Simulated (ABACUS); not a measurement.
**ZrOs under changes of volume**

One of the cells (17.371 Å³/atom); the others are scaled copies at fixed shape and fractional positions:

```
Os Zr
1.0
     3.26300    0.00000    0.00000
     0.00000    3.26300    0.00000
     0.00000    0.00000    3.26300
Os Zr
1 1
Direct
  0.00000 0.00000 0.00000
  0.50000 0.50000 0.50000
```

| Quantity | Value |
| --- | --- |
| Program | ABACUS 3.10.1 |
| Functional | PBE |
| Potentials or basis | PseudoDojo NC SR 0.4.1 PBE standard |
| Cutoff | 1007 eV |
| Density cutoff | 4027 eV |
| Basis | plane waves |
| k mesh | 8 × 8 × 8 |
| Occupations | fermi-dirac, width 0.05 eV |
| Spin | no spin polarisation |

| volume (Å³/atom) | energy over the lowest point (meV/atom) | pressure (GPa) |
| --- | --- | --- |
| 16.329 | ? | ? |
| 16.676 | 39.74 | 13.3 |
| 17.023 | 16.35 | 8.2 |
| 17.371 | 3.35 | 3.6 |
| 17.718 | 0.00 | -0.6 |
| 18.066 | 5.51 | -4.5 |
| 18.413 | 19.07 | -8.0 |

**Question.** What does the run at 16.329 Å³/atom give?

**Answer.** Energy over the lowest point 74.44 meV/atom; pressure 18.8 GPa.

Worked out: A Birch-Murnaghan fit of order 3 (a polynomial in V^(-2/3)) to the other rows has its minimum at 17.67 Å³/atom with B0 = V·E''(V) = 209 GPa and B' = 3.3. It gives 74.52 meV/atom at 16.329 Å³/atom, against the run's 74.44, and -dE/dV = 18.8 GPa, against 18.8.

Energies are extrapolated to zero smearing.

Cost: 7 timed runs behind this (PBE equation of state; inputs of 2 atoms) took 11 to 13 s of wall time each (median 12 s), on 4 MPI ranks of Intel Xeon Platinum 8488C (Sapphire Rapids). Launch command: `OMP_NUM_THREADS=1 mpirun -np 4 abacus > log`. The hosts were shared with other jobs.
